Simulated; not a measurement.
Telling polymorphs of Y2MgS4 apart by 25Mg

The numbers come from a DFT calculation (PBE, plane waves and PAW, scalar-relativistic, 420 eV cutoff). Q(25Mg) = 199.4 mb, I = 5/2. The cells come from the Materials Project (computed, not necessarily observed phases), with the atoms as given. Spin–orbit coupling is left out.

Q: A calculated 25Mg parameter set reads: |C_Q| = 9.76 MHz, η = 0.00. Which structure does it belong to?
A.
Y2MgS4
Space group Fd-3m:1 (No. 227); a = 11.1416 Å.

| site | Wyckoff | site symmetry | x | y | z |
| --- | --- | --- | --- | --- | --- |
| Y | 16c | .-3m | 0.3750 | 0.6250 | 0.8750 |
| Mg | 8b | -43m | 0.0000 | 0.0000 | 0.5000 |
| S | 32e | .3m | 0.3795 | 0.3795 | 0.8795 |
B.
Y2MgS4
```cif
data_Y2MgS4
_symmetry_space_group_name_H-M 'I-42d'
_symmetry_Int_Tables_number 122
_cell_length_a 8.2057
_cell_length_b 8.2057
_cell_length_c 8.5346
_cell_angle_alpha 90.000
_cell_angle_beta 90.000
_cell_angle_gamma 90.000
loop_
_atom_site_label
_atom_site_type_symbol
_atom_site_symmetry_multiplicity
_atom_site_Wyckoff_symbol
_atom_site_fract_x
_atom_site_fract_y
_atom_site_fract_z
Y Y 8 d 0.1326 0.2500 0.6250
Mg Mg 4 a 0.0000 0.0000 0.0000
S S 16 e 0.0663 0.1959 0.3122
```
C.
Y2MgS4
Space group Cmc2_1 (No. 36); a = 3.7835, b = 12.4773, c = 12.8446 Å.

```csv
site,Wyckoff,site symmetry,x,y,z
Y1,4a,m..,0.5000,0.1181,0.2154
Y3,4a,m..,0.5000,0.3622,0.4174
Mg,4a,m..,0.5000,0.3737,0.0539
S7,4a,m..,0.5000,0.7107,0.3649
S9,4a,m..,0.5000,0.0118,0.0041
S11,4a,m..,0.5000,0.7385,0.1043
S13,4a,m..,0.5000,0.4630,0.2320
```

A: B. Y2MgS4 in I-42d gives |C_Q| = 9.76 MHz, η = 0.00; there Mg has 4 S at 2.61 Å; also 4 S at 3.16 Å. Y2MgS4 in Fd-3m gives no gradient; there Mg has 4 S at 2.50 Å. Y2MgS4 in Cmc2_1 gives |C_Q| = 2.93 MHz, η = 0.25; there Mg has 6 S at 2.54–2.65 Å.

Timing: 3 timed runs behind this (inputs of 14 atoms) took 26 s to 2.2 min of wall time each, on one thread of Arm Neoverse V1. Launch command: `dft run input.yaml --threads 1 --pin off --max-ram 2560MiB --backend cpu --events-out ev --progress --plain --runs-dir out`. The hosts were shared, and the program was a development build.
